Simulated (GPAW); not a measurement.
# Ru (P6_3/mmc) in GPAW: settings compared

One crystal, Ru, is run at these levels: SOGGA, PBEsol+D4; tasks: relaxation of cell and atoms.

Program: GPAW 26.7.0. These are calculated values, not measurements. Logs are shortened: lines on timing, memory, paths and dates and some standing lists are left out, and cuts for length are marked. The log counts tension as positive stress, the text compression.

### Step 1. The crystal as given

The structure is hexagonal, space group P6_3/mmc (No. 194). Conventional cell: a = 2.706 Å, b = 2.706 Å, c = 4.282 Å, α = 90.00°, β = 90.00°, γ = 120.00°. Ru (site symmetry -6m2) has 12 Ru at 2.65 to 2.71 Å as nearest neighbours.

### Step 2. Relaxation of cell and atoms, SOGGA

Contents of run.py:

```python
from ase.filters import FrechetCellFilter
from ase.io import write
from ase.optimize import LBFGS
from ase.spacegroup import crystal
from gpaw import GPAW, PW, setup_paths

setup_paths.insert(0, '.')

# Ru 2c
atoms = crystal(['Ru'],
                basis=[[0.6666666667, 0.3333333333, 0.75]],
                spacegroup=194, setting=1,  # P6_3/mmc
                cellpar=[2.7058, 2.7058, 4.2819, 90.0, 90.0, 120.0],
                primitive_cell=True)

calc = GPAW(mode=PW(600),
            xc='GGA_X_SOGGA+GGA_C_PBE_SOL',
            kpts={'size': (8, 8, 5), 'gamma': True},
            occupations={'name': 'fermi-dirac', 'width': 0.05},
            nbands=29,
            convergence={'density': 1e-06, 'energy': 1e-06, 'eigenstates': 1e-10},
            maxiter=150,
            txt='gpaw.txt')
atoms.calc = calc
opt = LBFGS(FrechetCellFilter(atoms), trajectory='relax.traj', logfile='-')
done = opt.run(fmax=0.02, steps=60)
calc.write('gs.gpw')
write('result.traj', atoms)
print('Converged:', done)
print('Cell:', atoms.cell.cellpar().round(4))
print('Volume:', round(atoms.get_volume(), 4))
print(atoms.get_scaled_positions().round(5))
```

Potentials or basis: PAW data sets generated in the run's folder for this functional, pw.

Run with:

```
gpaw-setup -f GGA_X_SOGGA+GGA_C_PBE_SOL Ru
OMP_NUM_THREADS=1 python run.py
```

gpaw.txt:

```text
__  _  _
 | _ |_)|_||  |
 |__||  | ||/\| - 26.7.0

Input parameters:
  mode=PW(ecut=600.0),
  convergence={'density': 1e-06, 'energy': 1e-06, 'eigenstates': 1e-10},
  kpts=MonkhorstPack(size=(8, 8, 5), gamma=True),
  maxiter=150,
  nbands=29,
  occupations=Occupations(name='fermi-dirac', width=0.05),
  xc=XC(name='GGA_X_SOGGA+GGA_C_PBE_SOL')

Diagonalizing LCAO Hamiltonian
Converting LCAO to pw mode

          Ru

        Ru

Atoms  # Å, Bohr magnetons
|   | symbol |         x |        y |        z |    initial magnetic moments |
|---|--------|-----------|----------|----------|-----------------------------|
| 0 |     Ru |  1.352900 | 0.781097 | 3.211425 | ( 0.0000,  0.0000,  0.0000) |
| 1 |     Ru | -0.000000 | 1.562194 | 1.070475 | ( 0.0000,  0.0000,  0.0000) |

Unit cell  # Å
| periodic |         x |        y |        z |  lengths |     angles |
|----------|-----------|----------|----------|----------|------------|
|      yes |  2.705800 | 0.000000 | 0.000000 | 2.705800 |  90.000000 |
|      yes | -1.352900 | 2.343292 | 0.000000 | 2.705800 |  90.000000 |
|      yes |  0.000000 | 0.000000 | 4.281900 | 4.281900 | 120.000000 |

Number of symmetries: 12
Symmetry operations  # r_c * U_cc + t_c -> r_c
|    | kind |            matrix            |
|----|------|------------------------------|
|  0 |  σ   |  1, 1, 0,  0,-1, 0,  0, 0, 1 |
|  1 |  S6  |  1, 1, 0, -1, 0, 0,  0, 0,-1 |
|  2 |  E   |  1, 0, 0,  0, 1, 0,  0, 0, 1 |
|  3 |  C2  |  1, 0, 0, -1,-1, 0,  0, 0,-1 |
|  4 |  C2  |  0, 1, 0,  1, 0, 0,  0, 0,-1 |
|  5 |  C3  |  0, 1, 0, -1,-1, 0,  0, 0, 1 |
|  6 |  S6  |  0,-1, 0,  1, 1, 0,  0, 0,-1 |
|  7 |  σ   |  0,-1, 0, -1, 0, 0,  0, 0, 1 |
|  8 |  σ   | -1, 0, 0,  1, 1, 0,  0, 0, 1 |
|  9 |  i   | -1, 0, 0,  0,-1, 0,  0, 0,-1 |
| 10 |  C3  | -1,-1, 0,  1, 0, 0,  0, 0, 1 |
| 11 |  C2  | -1,-1, 0,  0, 1, 0,  0, 0,-1 |

BZ-sampling:
  Number of BZ points: 320
  Number of IBZ points: 40

  Monkhorst-Pack size: [8, 8, 5]
  Monkhorst-Pack shift: [0.0625, 0.0625, 0.0]

K-points  # in reciprocal-cell coordinates
|     |                                coordinates |     weight |
|-----|--------------------------------------------|------------|
|   0 | (  0.00000000,   0.00000000,   0.00000000) | 0.00312500 |
|   1 | (  0.00000000,   0.00000000,   0.20000000) | 0.00625000 |
|   2 | (  0.00000000,   0.00000000,   0.40000000) | 0.00625000 |
|   3 | (  0.12500000,   0.00000000,  -0.40000000) | 0.01875000 |
|   4 | (  0.12500000,   0.00000000,  -0.20000000) | 0.01875000 |
|   5 | (  0.12500000,   0.00000000,   0.00000000) | 0.01875000 |
|   6 | (  0.12500000,   0.00000000,   0.20000000) | 0.01875000 |
|   7 | (  0.12500000,   0.00000000,   0.40000000) | 0.01875000 |
|   8 | (  0.25000000,  -0.12500000,   0.00000000) | 0.01875000 |
|   9 | (  0.25000000,  -0.12500000,   0.20000000) | 0.03750000 |
| ... |                                            |            |
|  39 | (  0.50000000,   0.50000000,   0.40000000) | 0.01875000 |

Plane wave coefficients: 929
Cutoff: 600.0 eV
[... 114 lines left out ...]
Fermi level: 13.272
Eigenvalues  # (at kpt = [0.000, 0.000, 0.000])
| band index |      eig [eV] | occ [0-2] |
|------------|---------------|-----------|
|          0 |       -59.755 |     2.000 |
|        ... |               |           |
|          9 |         7.114 |     2.000 |
|         10 |        10.705 |     2.000 |
|         11 |        10.705 |     2.000 |
|         12 |        10.875 |     2.000 |
|         13 |        11.386 |     2.000 |
|         14 |        11.386 |     2.000 |
[... 8 lines left out ...]
|         23 |        31.807 |     0.000 |
|         24 |        36.570 |     0.000 |
|        ... |               |           |
|         28 |        38.298 |     0.000 |

No gap
No difference between direct/indirect transitions

Stress tensor  # eV/Ang^3
|         x |         y |        z |
|-----------|-----------|----------|
|  0.046192 | -0.000000 | 0.000000 |
| -0.000000 |  0.046192 | 0.000000 |
|  0.000000 |  0.000000 | 0.053331 |

Forces  # eV/Ang
|        x |        y |        z |
|----------|----------|----------|
|  0.00000 | -0.00000 | -0.00002 |  # Ru   0
| -0.00000 |  0.00000 |  0.00002 |  # Ru   1

Interpolating wave functions to new cell

          Ru

        Ru

Atoms  # Å, Bohr magnetons
|   | symbol |         x |        y |        z |    initial magnetic moments |
|---|--------|-----------|----------|----------|-----------------------------|
| 0 |     Ru |  1.346854 | 0.777607 | 3.194861 | ( 0.0000,  0.0000,  0.0000) |
| 1 |     Ru | -0.000000 | 1.555213 | 1.064954 | ( 0.0000,  0.0000,  0.0000) |

Unit cell  # Å
| periodic |         x |         y |         z |  lengths |     angles |
|----------|-----------|-----------|-----------|----------|------------|
|      yes |  2.693708 |  0.000000 | -0.000000 | 2.693708 |  90.000000 |
|      yes | -1.346854 |  2.332820 | -0.000000 | 2.693708 |  90.000000 |
|      yes |  0.000000 | -0.000000 |  4.259815 | 4.259815 | 120.000000 |

Number of symmetries: 12
Symmetry operations  # r_c * U_cc + t_c -> r_c
|    | kind |            matrix            |
|----|------|------------------------------|
|  0 |  σ   |  1, 1, 0,  0,-1, 0,  0, 0, 1 |
|  1 |  S6  |  1, 1, 0, -1, 0, 0,  0, 0,-1 |
|  2 |  E   |  1, 0, 0,  0, 1, 0,  0, 0, 1 |
|  3 |  C2  |  1, 0, 0, -1,-1, 0,  0, 0,-1 |
|  4 |  C2  |  0, 1, 0,  1, 0, 0,  0, 0,-1 |
|  5 |  C3  |  0, 1, 0, -1,-1, 0,  0, 0, 1 |
|  6 |  S6  |  0,-1, 0,  1, 1, 0,  0, 0,-1 |
|  7 |  σ   |  0,-1, 0, -1, 0, 0,  0, 0, 1 |
|  8 |  σ   | -1, 0, 0,  1, 1, 0,  0, 0, 1 |
|  9 |  i   | -1, 0, 0,  0,-1, 0,  0, 0,-1 |
| 10 |  C3  | -1,-1, 0,  1, 0, 0,  0, 0, 1 |
| 11 |  C2  | -1,-1, 0,  0, 1, 0,  0, 0,-1 |

BZ-sampling:
  Number of BZ points: 320
  Number of IBZ points: 40

  Monkhorst-Pack size: [8, 8, 5]
  Monkhorst-Pack shift: [0.0625, 0.0625, 0.0]

K-points  # in reciprocal-cell coordinates
|     |                                coordinates |     weight |
|-----|--------------------------------------------|------------|
|   0 | (  0.00000000,   0.00000000,   0.00000000) | 0.00312500 |
|   1 | (  0.00000000,   0.00000000,   0.20000000) | 0.00625000 |
|   2 | (  0.00000000,   0.00000000,   0.40000000) | 0.00625000 |
|   3 | (  0.12500000,   0.00000000,  -0.40000000) | 0.01875000 |
|   4 | (  0.12500000,   0.00000000,  -0.20000000) | 0.01875000 |
|   5 | (  0.12500000,   0.00000000,   0.00000000) | 0.01875000 |
|   6 | (  0.12500000,   0.00000000,   0.20000000) | 0.01875000 |
|   7 | (  0.12500000,   0.00000000,   0.40000000) | 0.01875000 |
|   8 | (  0.25000000,  -0.12500000,   0.00000000) | 0.01875000 |
|   9 | (  0.25000000,  -0.12500000,   0.20000000) | 0.03750000 |
| ... |                                            |            |
|  39 | (  0.50000000,   0.50000000,   0.40000000) | 0.01875000 |

Plane wave coefficients: 929
Cutoff: 600.0 eV
[... 112 lines left out ...]
Fermi level: 13.544
Eigenvalues  # (at kpt = [0.000, 0.000, 0.000])
| band index |      eig [eV] | occ [0-2] |
|------------|---------------|-----------|
|          0 |       -59.516 |     2.000 |
|        ... |               |           |
|          9 |         7.270 |     2.000 |
|         10 |        10.915 |     2.000 |
|         11 |        10.915 |     2.000 |
|         12 |        11.098 |     2.000 |
|         13 |        11.614 |     2.000 |
|         14 |        11.614 |     2.000 |
[... 8 lines left out ...]
|         23 |        32.136 |     0.000 |
|         24 |        37.055 |     0.000 |
|        ... |               |           |
|         28 |        38.689 |     0.000 |

No gap
No difference between direct/indirect transitions

Stress tensor  # eV/Ang^3
|        x |         y |         z |
|----------|-----------|-----------|
| 0.019180 | -0.000000 |  0.000000 |
| 0.000000 |  0.019180 | -0.000000 |
| 0.000000 | -0.000000 |  0.022681 |

Forces  # eV/Ang
|        x |        y |        z |
|----------|----------|----------|
|  0.00000 | -0.00000 |  0.00000 |  # Ru   0
| -0.00000 |  0.00000 | -0.00000 |  # Ru   1

Interpolating wave functions to new cell

          Ru

        Ru

Atoms  # Å, Bohr magnetons
|   | symbol |         x |        y |        z |    initial magnetic moments |
|---|--------|-----------|----------|----------|-----------------------------|
| 0 |     Ru |  1.342650 | 0.775180 | 3.183073 | ( 0.0000,  0.0000,  0.0000) |
| 1 |     Ru | -0.000000 | 1.550359 | 1.061025 | ( 0.0000,  0.0000,  0.0000) |

Unit cell  # Å
| periodic |         x |        y |        z |  lengths |     angles |
|----------|-----------|----------|----------|----------|------------|
|      yes |  2.685301 | 0.000000 | 0.000000 | 2.685301 |  90.000000 |
|      yes | -1.342650 | 2.325539 | 0.000000 | 2.685301 |  90.000000 |
|      yes | -0.000000 | 0.000000 | 4.244097 | 4.244097 | 120.000000 |

Number of symmetries: 12
Symmetry operations  # r_c * U_cc + t_c -> r_c
|    | kind |            matrix            |
|----|------|------------------------------|
|  0 |  σ   |  1, 1, 0,  0,-1, 0,  0, 0, 1 |
|  1 |  S6  |  1, 1, 0, -1, 0, 0,  0, 0,-1 |
|  2 |  E   |  1, 0, 0,  0, 1, 0,  0, 0, 1 |
|  3 |  C2  |  1, 0, 0, -1,-1, 0,  0, 0,-1 |
|  4 |  C2  |  0, 1, 0,  1, 0, 0,  0, 0,-1 |
|  5 |  C3  |  0, 1, 0, -1,-1, 0,  0, 0, 1 |
|  6 |  S6  |  0,-1, 0,  1, 1, 0,  0, 0,-1 |
|  7 |  σ   |  0,-1, 0, -1, 0, 0,  0, 0, 1 |
|  8 |  σ   | -1, 0, 0,  1, 1, 0,  0, 0, 1 |
|  9 |  i   | -1, 0, 0,  0,-1, 0,  0, 0,-1 |
| 10 |  C3  | -1,-1, 0,  1, 0, 0,  0, 0, 1 |
| 11 |  C2  | -1,-1, 0,  0, 1, 0,  0, 0,-1 |

BZ-sampling:
  Number of BZ points: 320
  Number of IBZ points: 40

  Monkhorst-Pack size: [8, 8, 5]
  Monkhorst-Pack shift: [0.0625, 0.0625, 0.0]

K-points  # in reciprocal-cell coordinates
|     |                                coordinates |     weight |
|-----|--------------------------------------------|------------|
|   0 | (  0.00000000,   0.00000000,   0.00000000) | 0.00312500 |
|   1 | (  0.00000000,   0.00000000,   0.20000000) | 0.00625000 |
|   2 | (  0.00000000,   0.00000000,   0.40000000) | 0.00625000 |
|   3 | (  0.12500000,   0.00000000,  -0.40000000) | 0.01875000 |
|   4 | (  0.12500000,   0.00000000,  -0.20000000) | 0.01875000 |
|   5 | (  0.12500000,   0.00000000,   0.00000000) | 0.01875000 |
|   6 | (  0.12500000,   0.00000000,   0.20000000) | 0.01875000 |
|   7 | (  0.12500000,   0.00000000,   0.40000000) | 0.01875000 |
|   8 | (  0.25000000,  -0.12500000,   0.00000000) | 0.01875000 |
|   9 | (  0.25000000,  -0.12500000,   0.20000000) | 0.03750000 |
| ... |                                            |            |
|  39 | (  0.50000000,   0.50000000,   0.40000000) | 0.01875000 |

Plane wave coefficients: 911
Cutoff: 600.0 eV
[... 112 lines left out ...]
Fermi level: 13.738
Eigenvalues  # (at kpt = [0.000, 0.000, 0.000])
| band index |      eig [eV] | occ [0-2] |
|------------|---------------|-----------|
|          0 |       -59.346 |     2.000 |
|        ... |               |           |
|          9 |         7.381 |     2.000 |
|         10 |        11.065 |     2.000 |
|         11 |        11.065 |     2.000 |
|         12 |        11.257 |     2.000 |
|         13 |        11.776 |     2.000 |
|         14 |        11.776 |     2.000 |
[... 8 lines left out ...]
|         23 |        32.369 |     0.000 |
|         24 |        37.399 |     0.000 |
|        ... |               |           |
|         28 |        38.966 |     0.000 |

No gap
No difference between direct/indirect transitions

Stress tensor  # eV/Ang^3
|         x |         y |         z |
|-----------|-----------|-----------|
| -0.000910 |  0.000000 |  0.000000 |
|  0.000000 | -0.000910 |  0.000000 |
|  0.000000 |  0.000000 | -0.000393 |

Forces  # eV/Ang
|        x |       y |        z |
|----------|---------|----------|
|  0.00000 | 0.00000 |  0.00001 |  # Ru   0
| -0.00000 | 0.00000 | -0.00001 |  # Ru   1

# Writing to gs.gpw (mode='')
```

It took 56 s on 1 thread of Arm Neoverse V1, shared host; peak memory 0.19 GiB.

Results:

| Property | Result |
| --- | --- |
| Free energy | -20.9781 eV |
| Relaxed volume | 13.25 Å³/atom |
| Relaxed cell | a = 2.685 Å, b = 2.685 Å, c = 4.244 Å, α = 90.00°, β = 90.00°, γ = 120.00° |
| Space group after relaxing (to 0.05 Å) | P6_3/mmc (No. 194) |
| Energy gained by relaxing | 7.3 meV/atom |
| Ionic steps | 3 |
| Pressure after relaxing | 0.1 GPa |
| Band gap on the k mesh | none (metal or under the smearing width) |

Stress tensor (GPa, compression positive):
```
0.15 0.00 0.00
0.00 0.15 0.00
0.00 0.00 0.06
```

Step by step:
```csv
step,energy change (eV),largest force (eV/Å),pressure (GPa),volume (Å³)
1,0.0000,0.0000,-7.78,27.15
2,-0.0125,0.0000,-3.26,26.77
3,-0.0147,0.0000,0.12,26.50
```

Final structure:
```
Ru
1.0
     2.68530    0.00000    0.00000
    -1.34265    2.32554    0.00000
     0.00000    0.00000    4.24410
Ru
2
Direct
  0.66667 0.33333 0.75000
  0.33333 0.66667 0.25000
```

Caveat: the real-space grid changes only in steps as the cell moves.

### Step 3. Relaxation of cell and atoms, PBEsol+D4

Contents of run.py:

```python
from ase.calculators.mixing import SumCalculator
from ase.filters import FrechetCellFilter
from ase.io import read, write
from ase.optimize import BFGS
from dftd4.ase import DFTD4
from gpaw import GPAW, PW, setup_paths

setup_paths.insert(0, '.')

atoms = read('POSCAR')

calc = GPAW(mode=PW(600),
            xc='PBEsol',
            kpts={'size': (11, 11, 6), 'gamma': True},
            occupations={'name': 'fermi-dirac', 'width': 0.05},
            nbands=29,
            convergence={'density': 1e-05, 'forces': 0.0001},
            maxiter=150,
            txt='gpaw.txt')
atoms.calc = SumCalculator([calc, DFTD4(method='pbesol')])
opt = BFGS(FrechetCellFilter(atoms), trajectory='relax.traj', logfile='-')
done = opt.run(fmax=0.01, steps=100)
calc.write('gs.gpw')
write('result.traj', atoms)
print('Converged:', done)
print('Cell:', atoms.cell.cellpar().round(4))
print('Volume:', round(atoms.get_volume(), 4))
print(atoms.get_scaled_positions().round(5))
```

Contents of POSCAR:

```
Ru
1.0
    2.7058000000      0.0000000000      0.0000000000
   -1.3529000000      2.3432915376      0.0000000000
    0.0000000000      0.0000000000      4.2819000000
Ru
2
Direct
    0.6666666667      0.3333333333      0.7500000000
    0.3333333333      0.6666666667      0.2500000000
```

Potentials or basis: PAW data sets generated in the run's folder for this functional, pw.

Run with:

```
gpaw-setup -f PBEsol Ru
OMP_NUM_THREADS=1 python run.py
```

gpaw.txt:

```text
__  _  _
 | _ |_)|_||  |
 |__||  | ||/\| - 26.7.0

Input parameters:
  mode=PW(ecut=600.0),
  convergence={'density': 1e-05, 'forces': 0.0001},
  kpts=MonkhorstPack(size=(11, 11, 6), gamma=True),
  maxiter=150,
  nbands=29,
  occupations=Occupations(name='fermi-dirac', width=0.05),
  xc=XC(name='PBEsol')

Diagonalizing LCAO Hamiltonian
Converting LCAO to pw mode

          Ru

        Ru

Atoms  # Å, Bohr magnetons
|   | symbol |         x |        y |        z |    initial magnetic moments |
|---|--------|-----------|----------|----------|-----------------------------|
| 0 |     Ru |  1.352900 | 0.781097 | 3.211425 | ( 0.0000,  0.0000,  0.0000) |
| 1 |     Ru | -0.000000 | 1.562194 | 1.070475 | ( 0.0000,  0.0000,  0.0000) |

Unit cell  # Å
| periodic |         x |        y |        z |  lengths |     angles |
|----------|-----------|----------|----------|----------|------------|
|      yes |  2.705800 | 0.000000 | 0.000000 | 2.705800 |  90.000000 |
[... 794 lines left out ...]

Energy contributions:
  Kinetic:          -3.815775
  Coulomb:          -2.752405
  Zero:             -0.422497
  External:          0.000000
  Xc:              -13.790285
  Entropy:          -0.016131
  Spinorbit:         0.000000
  ----------------------------
  Free energy:     -20.797093
  Extrapolated:    -20.789028
[... 189 lines left out ...]
SCF iterations
|iter     | |      energy | eigst |  dens |force |
|---------|-|-------------|-------|-------|------|
|iter:   1| |  -20.789076 | -5.03 |       |      |
|iter:   2| |  -20.789076 | -8.12c| -3.99 |      |
|iter:   3| |  -20.789076c| -7.41c| -4.03 |      |
|iter:   4| |  -20.789076c| -8.09c| -4.65 |      |
|iter:   5| |  -20.789076c| -8.71c| -5.09c|      |
|iter:   6| |  -20.789076c| -9.49c| -5.75c|-5.17c|

Converged in 6 steps
Energy contributions relative to reference atoms: (reference = -246364.077492)

Energy contributions:
  Kinetic:          -3.834838
  Coulomb:          -2.736853
  Zero:             -0.422335
  External:          0.000000
  Xc:              -13.786984
  Entropy:          -0.016133
  Spinorbit:         0.000000
  ----------------------------
  Free energy:     -20.797142
  Extrapolated:    -20.789076
[... 31 lines left out ...]
Stress tensor  # eV/Ang^3
|         x |         y |         z |
|-----------|-----------|-----------|
| -0.021232 |  0.000000 | -0.000000 |
|  0.000000 | -0.021232 | -0.000000 |
| -0.000000 | -0.000000 | -0.022042 |

Forces  # eV/Ang
|       x |        y |        z |
|---------|----------|----------|
| 0.00000 | -0.00000 |  0.00000 |  # Ru   0
| 0.00000 |  0.00000 | -0.00000 |  # Ru   1

# Writing to gs.gpw (mode='')
```

stdout:

```text
Step          Energy          fmax
BFGS:    0      -21.390057        0.893564
BFGS:    1      -21.412157        0.360991
BFGS:    2      -21.416158        0.034801
BFGS:    3      -21.416183        0.012857
BFGS:    4      -21.416188        0.006451
Converged: True
Cell: [  2.6777   2.6777   4.2383  90.      90.     120.    ]
Volume: 26.3178
[[0.66667 0.33333 0.75   ]
 [0.33333 0.66667 0.25   ]]
```

Wall time 2.5 min (1 thread of Arm Neoverse V1, shared host); peak memory 0.3 GiB.

Results:

* Free energy: -21.4243 eV
* Relaxed volume: 13.16 Å³/atom
* Relaxed cell: a = 2.678 Å, b = 2.678 Å, c = 4.238 Å, α = 90.00°, β = 90.00°, γ = 120.00°
* Space group after relaxing (to 0.05 Å): P6_3/mmc (No. 194)
* Energy gained by relaxing: 13.1 meV/atom
* Ionic steps: 5
* Pressure after relaxing: 0.0 GPa
* Band gap on the k mesh: none (metal or under the smearing width)
* Dispersion energy per atom: -0.314 eV

The path:
| step | energy change (eV) | largest force (eV/Å) | pressure (GPa) | volume (Å³) |
| --- | --- | --- | --- | --- |
| 1 | 0.0000 | 0.0000 | -10.24 | 27.15 |
| 2 | -0.0221 | 0.0000 | -4.32 | 26.65 |
| 3 | -0.0261 | 0.0000 | 0.20 | 26.30 |
| 4 | -0.0261 | 0.0000 | 0.00 | 26.32 |
| 5 | -0.0261 | 0.0000 | -0.03 | 26.32 |

Final structure:
```xyz
2
Lattice="2.6777 0.0000 0.0000 -1.3389 2.3190 0.0000 0.0000 0.0000 4.2383" Properties=species:S:1:pos:R:3 pbc="T T T"
Ru    1.3389    0.7730    3.1787
Ru    0.0000    1.5460    1.0596
```

Caveat: the real-space grid changes only in steps as the cell moves; pairwise dispersion overbinds metals, which lowers pressure and volume.
